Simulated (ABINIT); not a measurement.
# CaF2 (Fluorite) (Fm-3m) in ABINIT: notebook

Aim: see how the results for CaF2 (Fluorite) move with the level of theory and the settings. Levels: HCTH407, PBE+D3(BJ). Tasks: band structure, equation of state.

Program: ABINIT 10.8.3 (patched build). These are calculated values, not measurements. Logs are shortened: lines on timing, memory, paths and dates and some standing lists are left out, and cuts for length are marked. The log counts tension as positive stress, the text compression.

**1. Starting point**

Symmetry: Fm-3m, No. 225, cubic system. Conventional cell: a = 5.462 Å, b = 5.462 Å, c = 5.462 Å, α = 90.00°, β = 90.00°, γ = 90.00°. Ca (site symmetry m-3m) has 8 F at 2.37 Å as nearest neighbours. Around F (site symmetry -43m) lie 4 Ca at 2.37 Å.

**2. Band structure, HCTH407**

Input file run.abi:

```
# Datasets: ground state, then fixed potential
ndtset 2

# Pseudopotentials
pp_dirpath "./"
pseudos "Ca.GGA_PBE-JTH.xml, F.GGA_PBE-JTH.xml"

# Structure
acell 7.2985328152 7.2985328152 7.2985328152
rprim
     0.0000000000     0.7071067812     0.7071067812
     0.7071067812     0.0000000000     0.7071067812
     0.7071067812     0.7071067812     0.0000000000
ntypat 2
znucl 20 9
natom 3
typat 1 2 2
xred
     0.0000000000     0.0000000000     0.0000000000
     0.7500000000     0.7500000000     0.7500000000
     0.2500000000     0.2500000000     0.2500000000

# Plane-wave basis
ecut 23.0
pawecutdg 45.0

# Exchange and correlation
ixc 27

# Bands and occupations
occopt 3
tsmear 0.00183747

# SCF cycle
nstep 100

# Output
iomode 3
prtwf 0
prteig 0
prtebands 0
prtden1 1

# Dataset 1
kptopt1 1
ngkpt1 8 8 8
nshiftk1 1
shiftk1 0.0 0.0 0.0
nband1 16
tolvrs1 1.0e-9

# Dataset 2: bands along G-X-W-K-G-L-U-W-L-K
iscf2 -2
getden2 1
nband2 20
nbdbuf2 2
tolwfr2 1.0e-12
kptopt2 -9
ndivsm2 8
prteig2 1
kptbounds2
     0.0000000000     0.0000000000     0.0000000000
     0.5000000000     0.0000000000     0.5000000000
     0.5000000000     0.2500000000     0.7500000000
     0.3750000000     0.3750000000     0.7500000000
     0.0000000000     0.0000000000     0.0000000000
     0.5000000000     0.5000000000     0.5000000000
     0.6250000000     0.2500000000     0.6250000000
     0.5000000000     0.2500000000     0.7500000000
     0.5000000000     0.5000000000     0.5000000000
     0.3750000000     0.3750000000     0.7500000000
```

Potentials or basis: JTH PAW PBE v2.0.

Launch:

```
> abinit run.abi > log 2>&1
```

run.abo:

```text
.Version 10.8.3 of ABINIT
 DATASET    1 : space group Fm -3 m (#225); Bravais cF (face-center cubic)
================================================================================
 Values of the parameters that define the memory need for DATASET  1.
     intxc =       0    ionmov =       0      iscf =       7    lmnmax =      18
     lnmax =       6     mgfft =      32  mpssoang =       3    mqgrid =    3001
     natom =       3  nloc_mem =       2    nspden =       1   nspinor =       1
    nsppol =       1      nsym =      48    n1xccc =       1    ntypat =       2
    occopt =       3   xclevel =       2
       mpw =        1472          nfft =       32768          nkpt =          29
 PAW method is used; the additional fine FFT grid is defined by:
   mgfftf=        48    nfftf =    110592
================================================================================
================================================================================

 DATASET    2 : space group Fm -3 m (#225); Bravais cF (face-center cubic)
================================================================================
 Values of the parameters that define the memory need for DATASET  2.
     intxc =       0    ionmov =       0      iscf =      -2    lmnmax =      18
     lnmax =       6     mgfft =      32  mpssoang =       3    mqgrid =    3001
     natom =       3  nloc_mem =       2    nspden =       1   nspinor =       1
    nsppol =       1      nsym =      48    n1xccc =       1    ntypat =       2
    occopt =       3   xclevel =       2
       mpw =        1472          nfft =       32768          nkpt =         139
 PAW method is used; the additional fine FFT grid is defined by:
   mgfftf=        48    nfftf =    110592
================================================================================
================================================================================

--------------------------------------------------------------------------------
------------- Echo of variables that govern the present computation ------------
--------------------------------------------------------------------------------
 -outvars: echo values of preprocessed input variables --------
            acell      7.2985328152E+00  7.2985328152E+00  7.2985328152E+00 Bohr
              amu      4.00780000E+01  1.89984032E+01
             ecut      2.30000000E+01 Hartree
           getden1          0
           getden2          1
             iscf1          7
             iscf2         -2
                       outvar_i_n : Printing only first  50 k-points.
              ixc          27
           jdtset        1    2
[... 1447 lines left out ...]
    2        1.40289          5.76542770
    3        1.40289          5.76542770

================================================================================

 ----iterations are completed or convergence reached----

 Mean square residual over all n,k,spin=   41.398E-14; max=  99.929E-14
 reduced coordinates (array xred) for    3 atoms
       0.000000000000      0.000000000000      0.000000000000
       0.750000000000      0.750000000000      0.750000000000
       0.250000000000      0.250000000000      0.250000000000

 cartesian coordinates (angstrom) at end:
    1      0.00000000000000     0.00000000000000     0.00000000000000
    2      4.09649999728889     4.09649999728889     4.09649999728889
    3      1.36549999909630     1.36549999909630     1.36549999909630
 length scales=  7.298532815200  7.298532815200  7.298532815200 bohr
              =  3.862217236211  3.862217236211  3.862217236211 angstroms
 Eigenvalues (hartree) for nkpt= 139  k points:
 kpt#   1, nband= 20, wtk=  1.00000, kpt=  0.0000  0.0000  0.0000 (reduced coord)
  -1.32632   -0.71870   -0.69179   -0.62287   -0.62287   -0.62287   -0.05645   -0.05645
  -0.05645    0.00798    0.00798    0.00798    0.31516    0.35960    0.35960    0.42738
   0.42738    0.42738    0.66920    0.66920
 kpt#   2, nband= 20, wtk=  1.00000, kpt=  0.0217  0.0000  0.0217 (reduced coord)
  -1.32632   -0.71877   -0.69184   -0.62288   -0.62288   -0.62274   -0.05640   -0.05640
  -0.05615    0.00749    0.00799    0.00799    0.31576    0.35957    0.35972    0.42718
   0.42730    0.42730    0.66866    0.66935
 kpt#   3, nband= 20, wtk=  1.00000, kpt=  0.0435  0.0000  0.0435 (reduced coord)
  -1.32629   -0.71899   -0.69200   -0.62293   -0.62293   -0.62237   -0.05625   -0.05625
  -0.05526    0.00604    0.00803    0.00803    0.31755    0.35950    0.36008    0.42658
   0.42707    0.42707    0.66799    0.66977
 kpt#   4, nband= 20, wtk=  1.00000, kpt=  0.0652  0.0000  0.0652 (reduced coord)
  -1.32626   -0.71936   -0.69225   -0.62300   -0.62300   -0.62176   -0.05601   -0.05601
  -0.05380    0.00369    0.00808    0.00808    0.32048    0.35937    0.36068    0.42559
   0.42670    0.42670    0.66465    0.67047
 kpt#   5, nband= 20, wtk=  1.00000, kpt=  0.0870  0.0000  0.0870 (reduced coord)
[... 525 lines left out ...]
  -0.03408   -0.00886   -0.00075    0.01017    0.34209    0.37709    0.38101    0.39625
   0.41525    0.52578    0.57574    0.63125
 kpt# 137, nband= 20, wtk=  1.00000, kpt=  0.3929  0.3929  0.7143 (reduced coord)
  -1.32495   -0.72329   -0.71357   -0.62530   -0.61643   -0.60576   -0.06399   -0.04327
  -0.03449   -0.00781    0.00021    0.01172    0.34042    0.37837    0.37989    0.39647
   0.41500    0.53570    0.58025    0.61744
 kpt# 138, nband= 20, wtk=  1.00000, kpt=  0.3839  0.3839  0.7321 (reduced coord)
  -1.32494   -0.72416   -0.71283   -0.62541   -0.61705   -0.60495   -0.06565   -0.04329
  -0.03505   -0.00663    0.00095    0.01288    0.33903    0.37867    0.37955    0.39718
   0.41479    0.54511    0.58220    0.60727
 kpt# 139, nband= 20, wtk=  1.00000, kpt=  0.3750  0.3750  0.7500 (reduced coord)
  -1.32493   -0.72507   -0.71188   -0.62550   -0.61784   -0.60414   -0.06694   -0.04321
  -0.03574   -0.00538    0.00150    0.01358    0.33792    0.37758    0.38060    0.39821
   0.41465    0.55247    0.57846    0.60538

== END DATASET(S) ==============================================================
================================================================================

 -outvars: echo values of variables after computation  --------
            acell      7.2985328152E+00  7.2985328152E+00  7.2985328152E+00 Bohr
           etotal1    -8.6301608210E+01
            fcart1     6.9566043653E-28  1.3913208731E-28 -1.2521887857E-27
                      -1.3913208731E-28 -2.7826417461E-28  8.3479252383E-28
                      -5.5652834922E-28  1.3913208731E-28  4.1739626192E-28
            rprim      0.0000000000E+00  7.0710678120E-01  7.0710678120E-01
                       7.0710678120E-01  0.0000000000E+00  7.0710678120E-01
                       7.0710678120E-01  7.0710678120E-01  0.0000000000E+00
           strten1    -2.1822759552E-04 -2.1822759552E-04 -2.1822759552E-04
                       0.0000000000E+00  0.0000000000E+00  0.0000000000E+00
           xangst      0.0000000000E+00  0.0000000000E+00  0.0000000000E+00
                       4.0964999973E+00  4.0964999973E+00  4.0964999973E+00
                       1.3654999991E+00  1.3654999991E+00  1.3654999991E+00
             xred      0.0000000000E+00  0.0000000000E+00  0.0000000000E+00
                       7.5000000000E-01  7.5000000000E-01  7.5000000000E-01
                       2.5000000000E-01  2.5000000000E-01  2.5000000000E-01
 Calculation completed.
```

Run time: 70 s. Hardware: 1 thread of Arm Neoverse V2, shared host; peak memory 0.17 GiB.

Results:

* Free energy: -2348.3864 eV
* Pressure: 6.4 GPa
* Band gap on the k mesh: 8.11 eV, indirect (least direct gap 8.36 eV)
* Band gap along the path: 8.11 eV, indirect (least direct gap 8.36 eV)
* Valence electrons inside the program's atomic spheres: Ca 7.44; F 5.77

Levels at the corners of the path, in eV from the valence-band top:
```
point  band 9  band 10  band 11  band 12  band 13  band 14  band 15  band 16
    Γ   -2.00    -0.24    -0.24    -0.24     8.11     9.32     9.32    11.17
    X   -1.58    -0.34    -0.34     0.00     8.50     9.62    10.12    10.81
    W   -0.99    -0.99    -0.26    -0.09     8.80     9.84    10.02    10.02
    K   -1.43    -0.61    -0.42    -0.09     8.73     9.81     9.90    10.37
    Γ   -2.00    -0.24    -0.24    -0.24     8.11     9.32     9.32    11.17
    L   -1.20    -1.16    -0.80    -0.80     9.53     9.53     9.86    10.91
    U   -1.43    -0.61    -0.42    -0.09     8.73     9.81     9.90    10.37
    W   -0.99    -0.99    -0.26    -0.09     8.80     9.84    10.02    10.02
    L   -1.20    -1.16    -0.80    -0.80     9.53     9.53     9.86    10.91
    K   -1.43    -0.61    -0.42    -0.09     8.73     9.81     9.90    10.37
```

Caveat: the PAW data sets were made with another functional, which shifts forces and pressure a little.

**3. Equation of state, PBE+D3(BJ)**

Input file run.abi:

```
ndtset 7
getwfk -1
scalecart1 3*0.9795861087
scalecart2 3*0.9864848297
scalecart3 3*0.9932883884
scalecart4 3*1.0000000000
scalecart5 3*1.0066227096
scalecart6 3*1.0131594038
scalecart7 3*1.0196128224

pp_dirpath "./"
pseudos "Ca.GGA_PBE-JTH.xml, F.GGA_PBE-JTH.xml"

acell 3*1.0
rprim
     0.0000000000     5.1608420464     5.1608420464
     5.1608420464     0.0000000000     5.1608420464
     5.1608420464     5.1608420464     0.0000000000
ntypat 2
znucl 20 9
natom 3
typat 1 2 2
xred
     0.0000000000     0.0000000000     0.0000000000
     0.7500000000     0.7500000000     0.7500000000
     0.2500000000     0.2500000000     0.2500000000

ecut 23.0
pawecutdg 45.0

kptopt 1
ngkpt 8 8 8
nshiftk 1
shiftk 0.0 0.0 0.0

ixc 11
vdw_xc 7

nband 16
occopt 3
tsmear 0.00183747

nstep 100
tolvrs 1.0e-9

iomode 3
prtwf 1
prtden 0
prteig 0
prtebands 0
```

Potentials or basis: JTH PAW PBE v2.0.

Launch:

```
> abinit run.abi > log 2>&1
```

run.abo:

```text
.Version 10.8.3 of ABINIT
 DATASET    1 : space group Fm -3 m (#225); Bravais cF (face-center cubic)
================================================================================
 Values of the parameters that define the memory need for DATASET  1.
     intxc =       0    ionmov =       0      iscf =      17    lmnmax =      18
     lnmax =       6     mgfft =      32  mpssoang =       3    mqgrid =    3001
     natom =       3  nloc_mem =       2    nspden =       1   nspinor =       1
    nsppol =       1      nsym =      48    n1xccc =       1    ntypat =       2
    occopt =       3   xclevel =       2
       mpw =        1374          nfft =       32768          nkpt =          29
 PAW method is used; the additional fine FFT grid is defined by:
   mgfftf=        45    nfftf =     91125
================================================================================
================================================================================
[... 71 lines left out ...]
 DATASET    7 : space group Fm -3 m (#225); Bravais cF (face-center cubic)
================================================================================
 Values of the parameters that define the memory need for DATASET  7.
     intxc =       0    ionmov =       0      iscf =      17    lmnmax =      18
     lnmax =       6     mgfft =      36  mpssoang =       3    mqgrid =    3001
     natom =       3  nloc_mem =       2    nspden =       1   nspinor =       1
    nsppol =       1      nsym =      48    n1xccc =       1    ntypat =       2
    occopt =       3   xclevel =       2
       mpw =        1545          nfft =       46656          nkpt =          29
 PAW method is used; the additional fine FFT grid is defined by:
   mgfftf=        48    nfftf =    110592
================================================================================
================================================================================

--------------------------------------------------------------------------------
------------- Echo of variables that govern the present computation ------------
--------------------------------------------------------------------------------
 -outvars: echo values of preprocessed input variables --------
            acell      1.0000000000E+00  1.0000000000E+00  1.0000000000E+00 Bohr
              amu      4.00780000E+01  1.89984032E+01
             ecut      2.30000000E+01 Hartree
           getwfk          -1
              ixc          11
           jdtset        1    2    3    4    5    6    7
         kptrlatt        8    0    0      0    8    0      0    0    8
[... 1340 lines left out ...]
  e.g. ecut=   28.871746 Hartrees makes boxcut=2

 Fine grid specifications (used for densities):

 getcut: wavevector=  0.0000  0.0000  0.0000  ngfft=  48  48  48
         ecut(hartree)=     45.000   => boxcut(ratio)=   2.13599
--------------------------------------------------------------------------------
[... 156 lines left out ...]
-Cartesian components of stress tensor (GPa)         [Pressure= -4.1278E+00 GPa]
- sigma(1 1)=  4.12777560E+00  sigma(3 2)=  0.00000000E+00
- sigma(2 2)=  4.12777560E+00  sigma(3 1)=  0.00000000E+00
- sigma(3 3)=  4.12777560E+00  sigma(2 1)=  0.00000000E+00

== END DATASET(S) ==============================================================
================================================================================

 -outvars: echo values of variables after computation  --------
            acell      1.0000000000E+00  1.0000000000E+00  1.0000000000E+00 Bohr
           etotal1    -8.6106688569E+01
           etotal2    -8.6107644026E+01
           etotal3    -8.6108208484E+01
           etotal4    -8.6108408102E+01
           etotal5    -8.6108312952E+01
           etotal6    -8.6107942576E+01
           etotal7    -8.6107322426E+01
            fcart1    -2.3579448735E-30  9.7091847733E-31  1.3870263962E-31
                       5.5481055847E-31 -3.6062686301E-30 -2.7740527924E-31
                       1.8031343150E-30  2.6353501527E-30  1.3870263962E-31
            fcart2    -0.0000000000E+00 -0.0000000000E+00 -0.0000000000E+00
                      -0.0000000000E+00 -0.0000000000E+00 -0.0000000000E+00
                      -0.0000000000E+00 -0.0000000000E+00 -0.0000000000E+00
            fcart3     3.4197313841E-32 -3.4197313841E-32  3.4197313841E-32
                      -6.8394627682E-32  6.8394627682E-32 -6.8394627682E-32
                       3.4197313841E-32 -3.4197313841E-32  3.4197313841E-32
            fcart4    -1.0190338426E-31  3.3967794753E-32 -3.3967794753E-32
[... 52 lines left out ...]
           xangst3     0.0000000000E+00  0.0000000000E+00  0.0000000000E+00
                       4.0690058804E+00  4.0690058804E+00  4.0690058804E+00
                       1.3563352935E+00  1.3563352935E+00  1.3563352935E+00
           xangst4     0.0000000000E+00  0.0000000000E+00  0.0000000000E+00
                       4.0964999973E+00  4.0964999973E+00  4.0964999973E+00
                       1.3654999991E+00  1.3654999991E+00  1.3654999991E+00
           xangst5     0.0000000000E+00  0.0000000000E+00  0.0000000000E+00
                       4.1236299271E+00  4.1236299271E+00  4.1236299271E+00
                       1.3745433090E+00  1.3745433090E+00  1.3745433090E+00
           xangst6     0.0000000000E+00  0.0000000000E+00  0.0000000000E+00
                       4.1504074949E+00  4.1504074949E+00  4.1504074949E+00
                       1.3834691650E+00  1.3834691650E+00  1.3834691650E+00
           xangst7     0.0000000000E+00  0.0000000000E+00  0.0000000000E+00
                       4.1768439242E+00  4.1768439242E+00  4.1768439242E+00
                       1.3922813081E+00  1.3922813081E+00  1.3922813081E+00
             xred      0.0000000000E+00  0.0000000000E+00  0.0000000000E+00
                       7.5000000000E-01  7.5000000000E-01  7.5000000000E-01
                       2.5000000000E-01  2.5000000000E-01  2.5000000000E-01
 Calculation completed.
```

Run time: 2.1 min. Hardware: 1 thread of Arm Neoverse V2, shared host; peak memory 0.16 GiB.

Results:

* Equilibrium volume: 13.62 Å³/atom
* Bulk modulus: 81 GPa
* Pressure derivative of the bulk modulus: 5.2 (rough: it moves with the points fitted)

Energy against volume, from the lowest point:
```csv
volume (Å³/atom),energy (meV/atom)
12.764,15.60
13.036,6.93
13.308,1.81
13.579,0.00
13.851,0.86
14.122,4.22
14.394,9.85
```

Caveat: pressures at fixed basis lie under the slope of the energies.
